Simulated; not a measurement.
# SnPt: properties at the relaxed cell

One table from this session's results is given with a row withheld; the runs are named, their logs left out.

Method: DFT PBE, scalar-relativistic, plane waves, PAW.

1 further run of the same task is left out (set aside as unsound or not needed).

## The system as given

It takes space group P6_3/mmc (No. 194, hexagonal). Conventional cell: a = 4.185 Å, b = 4.185 Å, c = 5.510 Å, α = 90.00°, β = 90.00°, γ = 120.00°. Sn (site symmetry -6m2) has 6 Pt at 2.78 Å as nearest neighbours. Pt (site symmetry -3m) is surrounded by 2 Pt at 2.76 Å and 6 Sn at 2.78 Å.

As a file:

```
Sn Pt
1.0
     4.18487    0.00000    0.00000
    -2.09243    3.62420    0.00000
     0.00000    0.00000    5.51013
Sn Pt
2 2
Cartesian
  0.0000 2.4161 1.3775
  2.0924 1.2081 4.1326
  0.0000 0.0000 0.0000
  0.0000 0.0000 2.7551
```

This cell was relaxed beforehand with the same method: volume 20.89 Å³/atom, gap on the mesh none (metal).

Set-up of the first run:

The input, input.yaml:

```yaml
crystal:
  lattice:
    - [4.1848680144, 0.0, 0.0]
    - [-2.0924340072, 3.624202012, 0.0]
    - [0.0, 0.0, 5.510133623]
  atoms:
    - { symbol: Sn, position: [0.3333333333, 0.6666666667, 0.25] }
    - { symbol: Sn, position: [0.6666666667, 0.3333333333, 0.75] }
    - { symbol: Pt, position: [0.0, 0.0, 0.0] }
    - { symbol: Pt, position: [0.0, 0.0, 0.5] }
basis:
  ecutwfc: 420
kpoints:
  mp_grid: { grid: [12, 12, 8] }
  band_path:
    path:
      - [[0.0, 0.0, 0.0], [0.5, 0.0, 0.0], [0.33333333, 0.33333333, 0.0], [0.0, 0.0, 0.0], [0.0, 0.0, 0.5], [0.5, 0.0, 0.5], [0.33333333, 0.33333333, 0.5], [0.0, 0.0, 0.5]]
      - [[0.5, 0.0, 0.5], [0.5, 0.0, 0.0]]
      - [[0.33333333, 0.33333333, 0.5], [0.33333333, 0.33333333, 0.0]]
    npoints: 14
hamiltonian:
  xc: pbe
scf:
  occupations: { method: gaussian, width: 0.1 }
output:
  forces: true
  stress: true
  eigenvalues: true
  populations: true
  dos: { projected: true, de: 0.02, nscf_kmesh: { grid: [18, 18, 12] } }
  bader: true
```

Among the steps run: Bands, states and charges; Level of theory: r2SCAN; Level of theory: PBE with spin-orbit coupling; Level of theory: LDA.

One table of the session follows, with a row left open; its other results are not shown here.

| level | pressure (GPa) |
| --- | --- |
| PBE | 0.0 |
| r2SCAN | ? |
| PBE with spin-orbit coupling | -0.4 |
| LDA | -8.5 |

Q: Estimate the row for r2SCAN from the others.

**Answer.** pressure (GPa): -3.9. In the column «pressure (GPa)» it lies between LDA (-8.5) and PBE with spin-orbit coupling (-0.4).

All at the geometry relaxed with the first.

Wall times with 4 atoms in the input, where recorded: PBE cell relaxation, 21 s on 2 threads; PBE single point, 89 s on one thread; LDA single point, 91 s on one thread; r2SCAN single point, 2.8 min on one thread; PBE single point with spin-orbit coupling, 5.4 min on one thread. They ran on Intel Xeon 6975P-C (Granite Rapids), where recorded. Each time covers all that its run computed. Some hosts were shared, so the times are rough. The program was a development build.
